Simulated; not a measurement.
Here is a calculation.

The input input.yaml:

```yaml
crystal:
  lattice:
    - [7.2599980811, 0.0, 0.0]
    - [-3.6299990407, 6.2873427697, 0.0]
    - [0.0, 0.0, 21.06414]
  atoms:
    - { symbol: S, position: [0.3333333333, 0.1666666667, 0.3797923865] }
    - { symbol: S, position: [0.3333333333, 0.6666666667, 0.3797923865] }
    - { symbol: S, position: [0.8333333334, 0.1666666667, 0.3797923865] }
    - { symbol: S, position: [0.8333333333, 0.6666666667, 0.3797923865] }
    - { symbol: Zr, position: [0.0, 0.0, 0.4490010036] }
    - { symbol: Zr, position: [0.0, 0.5, 0.4490010036] }
    - { symbol: Zr, position: [0.5, 0.0, 0.4490010036] }
    - { symbol: Zr, position: [0.5, 0.5, 0.4490010036] }
    - { symbol: S, position: [0.1666666666, 0.3333333333, 0.5182096207] }
    - { symbol: S, position: [0.1666666666, 0.8333333333, 0.5182096207] }
    - { symbol: S, position: [0.6666666667, 0.3333333333, 0.5182096207] }
    - { symbol: S, position: [0.6666666666, 0.8333333333, 0.5182096207] }
    - { symbol: "N", position: [0.9166666666, 0.8333333333, 0.5903701741] }
    - { symbol: "N", position: [0.9100178167, 0.6799951294, 0.5974200703] }
hamiltonian:
  xc: pbesol
  pseudopotentials: { kind: paw }
kpoints:
  mp_grid: { grid: [4, 4, 1] }
  band_path:
    path:
      - [0.0, 0.0, 0.0]
      - [0.5, 0.0, 0.0]
      - [0.3333333333, 0.3333333333, 0.0]
      - [0.0, 0.0, 0.0]
    npoints: 10
scf:
  occupations: { method: fermi_dirac, width: 0.05 }
  n_extra_bands: 35
output:
  forces: true
  eigenvalues: true
  fatbands: false
  write_density: true
  write_potential: true
  elf: true
  volumetric_format: npy
efield:
  axis: 3
  dipole_correction: true
  ramp_width: 0.04
```

Potentials or basis: built-in PAW.

Launch:

```bash
$ dft run input.yaml --threads 4 --pin off --max-ram 11264MiB --backend cpu --events-out ev --progress --plain --runs-dir out
```

Q: Predict the dipole across the slab.

A: 0.055 e·Å.

Q: Estimate the work function of the lower face.

A: 5.95 eV.

Forces on the atoms (eV/Å):
```
S   -0.064 -0.056  0.134
S    0.001 -0.053  0.019
S    0.051 -0.051  0.147
S   -0.007  0.004  0.137
Zr   0.128  0.256 -0.659
Zr   0.157  0.203 -0.219
Zr   0.016 -0.022 -0.135
Zr  -0.007  0.093 -0.027
S   -0.016 -0.007 -0.054
S    2.183  0.511 -2.658
S   -0.086 -0.068 -0.229
S   -1.035 -0.108 -1.046
N   -0.984  0.874  2.466
N   -0.338 -1.577  2.127
```

Caveat: the PAW data sets come from PBE, with cores solved anew for the run's functional, which leaves a small shift of forces and pressure.

Cost: the PBEsol band structure behind this (14 atoms in its input) took 69 s of wall time on 4 threads of Arm Neoverse V2, with a peak memory of 3.2 GiB. The host was shared with other jobs. The program was a development build.
